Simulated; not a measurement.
The cell is COD entry 1538035, as deposited and not checked against the literature; nothing was relaxed.

An input for YGe$_{2}$Ru$_{2}$ and the output that it gave: DFT, PBE, all-electron LAPW, scalar-relativistic.

```yaml
crystal:
  lattice:
    - [-2.1125, 2.1125, 4.9185]
    - [2.1125, -2.1125, 4.9185]
    - [2.1125, 2.1125, -4.9185]
  atoms:
    - { symbol: "Y", position: [0.0, 0.0, 0.0] }
    - { symbol: Ge, position: [0.371, 0.371, 0.0] }
    - { symbol: Ge, position: [0.629, 0.629, 0.0] }
    - { symbol: Ru, position: [0.75, 0.25, 0.5] }
    - { symbol: Ru, position: [0.25, 0.75, 0.5] }
kpoints:
  mp_grid: { grid: [7, 7, 9] }
  band_path:
    path:
      - [0.0, 0.0, 0.0]
      - [0.0, 0.0, 0.5]
      - [0.25, 0.25, 0.25]
      - [0.0, 0.5, 0.0]
      - [0.0, 0.0, 0.0]
      - [0.5, 0.5, -0.5]
      - [0.2961177481, 0.7038822519, -0.2961177481]
      - [-0.2961177481, 0.2961177481, 0.2961177481]
      - [0.0, 0.0, 0.0]
    npoints: 8
scf:
  occupations: { method: fermi_dirac, width: 0.08 }
hamiltonian:
  xc: pbe
  pseudopotentials: { kind: all_electron, lapw: { basis_error: 0.0005 } }
output:
  forces: true
  stress: true
  eigenvalues: true
  populations: true
  dos: { projected: true, de: 0.2, e_range: [-14, 8] }
```

Output:

```
Warning: crystal.symmetry: narrowed to the stabiliser of the k-point mesh — unitary ops 16 → 4; excluded 12 operations that carry a point of the 7×7×9 mesh (shift [0, 0, 0]) off the mesh (the run samples exactly the mesh kpoints.mp_grid names, as under crystal.symmetry.detect: false, and its converged state has the mesh's symmetry, not the crystal's; ε∞, the Born charges and the force constants of a linear response (`dielectric:` by the response, `phonons.method: dfpt`) are averaged over those of the crystal's operations that the state keeps within a tolerance, where `mesh_tensors`, `unaveraged_element` or `gamma_mean_max_change_ev_ang2` stands beside them; a row that `dielectric.field_direction` solves alone is averaged likewise, with nothing beside; a Γ-centred mesh of equal divisions is mapped onto itself by every operation and keeps the whole group, as does a half-shifted one under kpoints.further_shifts: images)
Y: projections on atomic orbitals take those of the free atom 1s2 2s2 2p6 3s2 3p6 3d10 4s2 4p6 4d1 5s2, of charge +0.00 (hamiltonian.pseudopotentials.projection_atoms)
Ge: projections on atomic orbitals take those of the free atom 1s2 2s2 2p6 3s2 3p6 3d10 4s2 4p2, of charge +0.00 (hamiltonian.pseudopotentials.projection_atoms)
Ru: projections on atomic orbitals take those of the free atom 1s2 2s2 2p6 3s2 3p6 3d10 4s2 4p6 4d7 5s1, of charge +0.00 (hamiltonian.pseudopotentials.projection_atoms)
LAPW: plane waves up to 9.686 Å⁻¹, error target 5.0e-4 eV per atom; small_component_spin mean_spin; Ge in spheres of 1.203 Å, 22 of its electrons in bands, Dirac shells []; Y in spheres of 1.222 Å, 29 of its electrons in bands, Dirac shells []; Ru in spheres of 1.222 Å, 32 of its electrons in bands, Dirac shells []
Engine: dft
Pseudopotentials: kind: all_electron
Pseudopotential: Y, LAPW, valence charge 29, Koelling and Harmon's equation, gaussian nucleus
Pseudopotential: Ge, LAPW, valence charge 22, Koelling and Harmon's equation, gaussian nucleus
Pseudopotential: Ru, LAPW, valence charge 32, Koelling and Harmon's equation, gaussian nucleus
Functional definition: PBE
  parameter kappa = 0.804
  parameter beta = 0.06672455060314922
  exchange = pbe_x(kappa = kappa, mu = beta*pi^2/3)
  correlation = pbe_c(beta = beta)
Crystal: 5 atoms, lattice volume = 87.798 Å³
Basis set: ecut = 357.417543797522 eV, 1331 PW (Γ), FFT grids on a1+a3, a2+a3, a3, exchange–correlation at level 2
Bands: 83, of which v1, the nominal top of the filled ones, is band 69 counted from 1 (68 counted from 0)
Symmetry: 4 space group operations
k-points: 128 of 441
Non-local potential: Y, projectors of the file, none
Non-local potential: Ge, projectors of the file, none
Non-local potential: Ru, projectors of the file, none
Initial density: superposition of atomic densities (chi_scale 0.1, normalization cell, long waves kept (reshape's long-wave potential 0.00 eV rms))
Initial wavefunctions: plane waves of lowest kinetic energy (no species holds an atomic orbital)
Functional: x = pbe(κ = 0.804, μ = 0.2195149727645171), c = pbe(β = 0.06672455060314922)
iter 1 solved again at ethr=1.17e-3 eV; its pass at ethr=1.00e-1 eV (dr2=1.61e0 eV) is discarded
SCF iter   1: F=—  HF=-452946.589244 eV  |F-HF|=—  |Δ(HF+E_count)|=         —  Δρ=4.03e-2  dr2=1.61e0  ethr=1.17e-3  ⟨swp⟩=2.0  Hψ=64412  notcnv=0
preconditioner: auto → Kerker (q_TF=auto, 2.938 Å⁻¹)  [metal: Δε(μ)=0.006 eV  Ē_g=18.556 eV  σ=0.080 eV  W_gap=0.02  n_scr=32 (ndim 8)  ℏωp=28.9 eV  f_vac=0.000  D(μ)=2.74/eV (n_scr^D=14)]
SCF iter   2: F=—  HF=-452946.224441 eV  |F-HF|=—  |Δ(HF+E_count)|=   3.65e-1  Δρ=3.02e-2  dr2=3.25e0  ethr=1.17e-3  ⟨swp⟩=2.0  Hψ=32472  notcnv=0
SCF iter   3: F=—  HF=-452945.772018 eV  |F-HF|=—  |Δ(HF+E_count)|=   4.52e-1  Δρ=2.02e-2  dr2=1.13e0  ethr=1.17e-3  ⟨swp⟩=2.0  Hψ=30214  notcnv=0
iter 4 solved again at ethr=7.50e-5 eV; its pass at ethr=8.23e-4 eV (dr2=1.03e-1 eV) is discarded
SCF iter   4: F=—  HF=-452945.520439 eV  |F-HF|=—  |Δ(HF+E_count)|=   2.52e-1  Δρ=5.51e-3  dr2=1.03e-1  ethr=7.50e-5  ⟨swp⟩=2.0  Hψ=52041  notcnv=0
SCF iter   5: F=—  HF=-452945.502814 eV  |F-HF|=—  |Δ(HF+E_count)|=         —  Δρ=3.79e-3  dr2=1.86e-2  ethr=7.50e-5  ⟨swp⟩=2.0  Hψ=30680  notcnv=0
the basis was enlarged: its passes take 853.7 KiB over the memory plan, 2 of 2 planned eigensolver slots
SCF iter   6: F=—  HF=-452945.485145 eV  |F-HF|=—  |Δ(HF+E_count)|=   1.77e-2  Δρ=1.49e-3  dr2=2.80e-3  ethr=1.36e-5  ⟨swp⟩=2.0  Hψ=30879  notcnv=0
SCF iter   7: F=—  HF=-452945.484358 eV  |F-HF|=—  |Δ(HF+E_count)|=   7.87e-4  Δρ=6.28e-4  dr2=6.35e-4  ethr=2.04e-6  ⟨swp⟩=2.0  Hψ=30881  notcnv=0
SCF iter   8: F=—  HF=-452945.484314 eV  |F-HF|=—  |Δ(HF+E_count)|=   4.46e-5  Δρ=3.22e-4  dr2=1.90e-4  ethr=4.64e-7  ⟨swp⟩=2.0  Hψ=30882  notcnv=0
SCF iter   9: F=—  HF=-452945.484268 eV  |F-HF|=—  |Δ(HF+E_count)|=   4.54e-5  Δρ=1.16e-4  dr2=2.73e-5  ethr=1.39e-7  ⟨swp⟩=2.0  Hψ=30881  notcnv=0
SCF iter  10: F=—  HF=-452945.484263 eV  |F-HF|=—  |Δ(HF+E_count)|=   5.68e-6  Δρ=3.51e-5  dr2=1.36e-6  ethr=1.99e-8  ⟨swp⟩=2.0  Hψ=30881  notcnv=0
SCF iter  11: F=—  HF=-452945.484263 eV  |F-HF|=—  |Δ(HF+E_count)|=   5.90e-8  Δρ=9.52e-6  dr2=1.09e-7  ethr=9.92e-10  ⟨swp⟩=2.0  Hψ=30881  notcnv=0
SCF iter  12: F=-452945.484263 eV  HF=-452945.484263 eV  |F-HF|=1.12e-8  |Δ(HF+E_count)|=   9.78e-9  Δρ=2.74e-6  dr2=1.24e-8  ethr=7.93e-11  ⟨swp⟩=2.0  Hψ=30881  notcnv=0
SCF 1 converged in 12 iterations: F = -452945.484263 eV  dr2 = 1.24e-8
NSCF: frozen V_eff on 65 k-points
SCF converged after 12 iterations
Free energy (F): -452945.484263 eV
Harris-Foulkes:  -452945.484263 eV  (|F-HF|=1.12e-8)
Internal energy: -452945.428277 eV  (E = F + TS)
E sigma→0 (E₀):  -452945.456270 eV
Entropy (-TS):   -0.055986 eV (-11.197 meV/atom)
Fermi energy:    17.355675 eV
--- Per-component energies (eV) ---
  E_band       = -15744.296339
  E_kinetic    = 468057.521565
  E_xc         = -14614.664992
  E_electrostatic = -906388.284850  (all electrons and nuclei)
  E_smearing   = -0.055986  (= −TS)
  E_closure    = 0.000000  (closes the sum)
  E_atoms      = -452910.219514  (free atoms, spherical and without spin; not in F)
  Σ components = -452945.484263   (vs F -452945.484263, Δ=0.00e0)
  Basis errors (estimates in eV, not in F): energy 1.7e-4 per atom: plane waves 1.5e-4 (8.5e-5 summed), levels above the bands 3.2e-50, relativity 3.4e-8, radial functions 2.2e-5, core shells 5.5e-7; eigenvalues (radial functions only) 8.3e-7; not estimated: angular momenta, meshes, grids; target (lapw.basis_error) 5.0e-4; muffin-tin radii Ge 1.203 Å, Y 1.222 Å, Ru 1.222 Å
--- Forces (eV/Å), atoms counted from 1 ---
  atom   1  Y     -0.00000000    -0.00000000     0.00000000
  atom   2  Ge     0.00104670     0.00104670     0.04255439
  atom   3  Ge    -0.00104670    -0.00104670    -0.04255439
  atom   4  Ru    -0.00027588     0.00027588     0.00000000
  atom   5  Ru     0.00027588    -0.00027588     0.00000000
  max |Σ_I F_I| component: 0.00e0 eV/Å
--- Stress (GPa, compression-positive) ---
        3.362644       0.013758       0.017512
        0.013758       3.362644       0.017512
        0.017512       0.017512       3.122534
  P = ⅓ Tr σ = 3.2826 GPa (32.826 kbar)
--- Band table (eV; the first three rows and the last of 128) ---
  k-point 0: bands = ["-425.3502", "-425.3502", "-425.3498", "-425.3498", "-425.3301", "-425.3301", "-346.1273", "-263.8423", "-263.8422", "-263.8188", "-251.4276", "-251.4276", "-251.3890", "-251.3890", "-251.3886", "-251.3886", "-251.3882", "-251.3882", "-251.3840", "-251.3840", "-145.7623", "-145.7620", "-128.4583", "-128.4541", "-128.4369", "-128.4348", "-128.4347", "-92.9290", "-92.9243", "-92.8784", "-92.8783", "-92.8781", "-92.8780", "-54.6765", "-54.6448", "-25.3185", "-24.8554", "-24.8545", "-24.6698", "-24.6690", "-24.6577", "-24.6144", "-6.7988", "-6.7363", "-6.7362", "-6.6724", "-6.6710", "-6.6617", "-6.6616", "-6.6582", "-6.6394", "-6.6193", "-5.3307", "-5.3304", "-5.2160", "6.3534", "9.3675", "11.8383", "13.5091", "13.5098", "13.9562", "15.1017", "15.7482", "15.7482", "16.5966", "16.7821", "16.9549", "16.9550", "17.2823", "17.3810", "18.6522", "20.1512", "20.5761", "20.5766", "21.0113", "21.5188", "23.1265", "23.1268", "23.9287", "24.5808", "26.8768", "26.8771", "27.2588"]
  k-point 1: bands = ["-425.3502", "-425.3502", "-425.3498", "-425.3498", "-425.3301", "-425.3301", "-346.1273", "-263.8423", "-263.8422", "-263.8188", "-251.4276", "-251.4276", "-251.3890", "-251.3890", "-251.3886", "-251.3886", "-251.3882", "-251.3882", "-251.3840", "-251.3840", "-145.7623", "-145.7620", "-128.4583", "-128.4541", "-128.4369", "-128.4348", "-128.4347", "-92.9290", "-92.9243", "-92.8784", "-92.8783", "-92.8781", "-92.8780", "-54.6746", "-54.6466", "-25.3183", "-24.8585", "-24.8310", "-24.6936", "-24.6677", "-24.6549", "-24.6167", "-6.7990", "-6.7375", "-6.7367", "-6.6725", "-6.6710", "-6.6629", "-6.6624", "-6.6592", "-6.6399", "-6.6187", "-5.3388", "-5.3363", "-5.2155", "6.5306", "9.4203", "12.0334", "13.1552", "13.6253", "14.1593", "14.8081", "15.2920", "16.1626", "16.4242", "16.8102", "16.8212", "16.9068", "17.1035", "17.2939", "18.8195", "19.0914", "20.6138", "20.9384", "21.7109", "22.1963", "22.6835", "22.9174", "24.8542", "25.5353", "25.6321", "26.2465", "26.4686"]
  k-point 2: bands = ["-425.3502", "-425.3502", "-425.3498", "-425.3498", "-425.3301", "-425.3301", "-346.1273", "-263.8423", "-263.8422", "-263.8188", "-251.4276", "-251.4276", "-251.3890", "-251.3890", "-251.3886", "-251.3886", "-251.3882", "-251.3882", "-251.3840", "-251.3840", "-145.7623", "-145.7620", "-128.4583", "-128.4541", "-128.4369", "-128.4348", "-128.4347", "-92.9290", "-92.9243", "-92.8784", "-92.8783", "-92.8781", "-92.8780", "-54.6698", "-54.6512", "-25.3180", "-24.8662", "-24.7710", "-24.7553", "-24.6623", "-24.6478", "-24.6225", "-6.7995", "-6.7407", "-6.7391", "-6.6724", "-6.6715", "-6.6658", "-6.6638", "-6.6599", "-6.6420", "-6.6176", "-5.3577", "-5.3511", "-5.2134", "6.9693", "9.5520", "12.1888", "13.0232", "13.9248", "14.1860", "14.5102", "14.5863", "16.2140", "16.4923", "16.5470", "16.6085", "16.6213", "16.8345", "17.3170", "18.5751", "19.0460", "20.7642", "21.5034", "21.5162", "22.1500", "22.8678", "23.2732", "24.3931", "25.3756", "25.6787", "26.5816", "27.5473"]
  k-point 127: bands = ["-425.3502", "-425.3502", "-425.3498", "-425.3498", "-425.3301", "-425.3301", "-346.1273", "-263.8423", "-263.8422", "-263.8188", "-251.4276", "-251.4276", "-251.3890", "-251.3890", "-251.3886", "-251.3886", "-251.3882", "-251.3882", "-251.3840", "-251.3840", "-145.7623", "-145.7620", "-128.4583", "-128.4541", "-128.4369", "-128.4348", "-128.4347", "-92.9290", "-92.9243", "-92.8785", "-92.8784", "-92.8781", "-92.8780", "-54.6752", "-54.6460", "-25.3270", "-24.8496", "-24.8461", "-24.6799", "-24.6745", "-24.6465", "-24.6157", "-6.7983", "-6.7366", "-6.7351", "-6.6800", "-6.6646", "-6.6628", "-6.6626", "-6.6503", "-6.6484", "-6.6171", "-5.3402", "-5.3267", "-5.2334", "7.3684", "8.0731", "12.1848", "13.5805", "13.6384", "14.1112", "14.5033", "14.8538", "14.9208", "15.6256", "17.0248", "17.1781", "17.3647", "18.7418", "19.0388", "19.7173", "20.0417", "20.5608", "20.7405", "21.0104", "21.2922", "22.8786", "23.0281", "23.3350", "24.6155", "24.9452", "25.5600", "26.3911"]
--- Löwdin populations: 5 sites ---
  site symbol       q [e]
     0      Y     38.3924
     1     Ge     32.2106
     2     Ge     32.2106
     3     Ru     43.9696
     4     Ru     43.9696
  spilling = 0.001294 (of n_electrons = 191.000000)
```

Spin polarisation is left out, and whether a magnetic state lies lower isn't shown here.

Timing: the run behind this (5 atoms in its input) took 2.2 min of wall time on 2 threads (processor not recorded). The program was a development build.
